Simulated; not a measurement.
TaN, settings compared

input.yaml:

```yaml
crystal:
  lattice:
    - [3.068782, 0.0, 0.0]
    - [-1.534391, 2.657645, 0.0]
    - [0.0, 0.0, 4.97042]
  atoms:
    - { symbol: Ta, position: [0.33333, 0.66667, 0.0] }
    - { symbol: Ta, position: [0.66666, 0.33333, 0.5] }
    - { symbol: "N", position: [0.33333, 0.66667, 0.385] }
    - { symbol: "N", position: [0.66666, 0.33333, 0.885] }
  symmetry: { tolerance: 0.0003 }
kpoints:
  mp_grid: { grid: [7, 7, 4], shift: [0, 0, 0] }
magnetization:
  spin_polarized: false
scf:
  occupations: { method: fermi_dirac }
hamiltonian:
  pseudopotentials: { kind: paw }
  xc: pbe
basis:
  ecutwfc: 420
output:
  forces: true
  stress: true
  eigenvalues: true
```

The command:

```bash
dft run input.yaml --threads 1 --pin off --max-ram 2560MiB --backend cpu --events-out ev --progress --plain --runs-dir out
```

Origin of the cell: a database entry, scaled a little.

The smearing width isn't typed, so it takes its default of 0.1 eV.

Output of this run (shortened):

```
SCF iter   1: F=—  HF=-20630.673821 eV  Δρ=2.41e-2  dr2=2.24e-1
SCF iter   2: F=—  HF=-20630.618506 eV  Δρ=6.62e-3  dr2=1.33e-2
SCF iter   3: F=—  HF=-20630.616550 eV  Δρ=3.02e-3  dr2=2.38e-3
SCF iter   4: F=—  HF=-20630.616390 eV  Δρ=4.68e-4  dr2=7.07e-5
SCF iter   5: F=—  HF=-20630.616404 eV  Δρ=1.27e-4  dr2=4.07e-6
SCF iter   6: F=-20630.616403 eV  HF=-20630.616403 eV  Δρ=2.06e-5  dr2=9.72e-8
SCF 1 converged in 6 iterations: F = -20630.616403 eV  dr2 = 9.72e-8
SCF converged after 6 iterations
Free energy (F): -20630.616403 eV
Harris-Foulkes:  -20630.616403 eV  (|F-HF|=1.49e-10)
Internal energy: -20630.569845 eV  (E = F + TS)
E sigma→0 (E₀):  -20630.593124 eV
Entropy (-TS):   -0.046558 eV (-11.639 meV/atom)
Fermi energy:    22.251168 eV
--- Per-component energies (eV) ---
  E_band       = -61.083540
  E_kinetic    = 1040.376960
  E_local      = -1370.166678  (includes V_loc(G=0)·N_el)
  E_nonlocal   = 133.192377
  E_hartree    = 493.401485
  E_xc         = -568.501390
  E_vxc        = -575.953733  (∫ρ·V_xc dr)
  E_paw        = -17056.892794  (= ΣΔE_a)
  E_vpaw       = -275.331833  (= ΣTr[D̂ρ^β])
  E_aug_tail   = 0.000616  (compensation charges beyond the density's cutoff)
  E_ewald      = -3301.980423
  E_smearing   = -0.046558  (= −TS)
  Σ components = -20630.616403   (vs F -20630.616403, Δ=0.00e0)
--- Forces (eV/Å), atoms counted from 1 ---
  atom   1  Ta     0.000000     0.000000     2.073013
  atom   2  Ta    -0.000000    -0.000000     2.073013
  atom   3  N      0.000000     0.000000    -2.072921
  atom   4  N     -0.000000    -0.000000    -2.072921
  max |Σ_I F_I| component: 1.83e-4 eV/Å
--- Stress (GPa, compression-positive) ---
      132.273738      -0.000000      -0.000000
       -0.000000     132.273738       0.000000
       -0.000000       0.000000     107.906765
  P = ⅓ Tr σ = 124.1514 GPa (1241.514 kbar)
```

The same input was run again with these changes:

1. `kpoints.mp_grid.grid` [7, 7, 4] → [10, 10, 6]; `scf.occupations.method` fermi_dirac → tetrahedron
2. `scf.occupations.method` fermi_dirac → gaussian; `scf.occupations.width` default → 0.1
3. `basis.ecutrho_ratio` default → 12
4. `scf.mixing` default → { algorithm: anderson, beta: 0.001, ndim: 1 }; `scf.max_iter` default → 50

```
 run        end  SCF iterations  P (GPa)  max force component (eV/Å)  moment (μB)  ΔE(σ→0) (meV/atom)
base  converged               6   124.15                       2.073            –                   0
   1  converged               7   124.08                       2.356            –                4.18
   2  converged               6   123.97                       1.953            –                0.17
   3  converged               6   124.15                       2.073            –                0.00
   4  converged              36   124.15                       2.073            –                0.00
```

Energies are compared only where functional, datasets, charge and starting cell are the same.

Caveats of the base run: no moments, though an odd count or open d shells may carry them; no spin-orbit coupling, though heavy elements are present; the database entry stands far from equilibrium and may be faulty; the k mesh is coarse if the cell is a metal.

Run 1: forces and stress under tetrahedra may miss the slope of the energy.

The base run took 1 s on 1 thread of AMD EPYC 9R45 96-Core Processor (Zen 5), with other jobs on the host, peak memory 0.35 GiB, from the program's own first density.
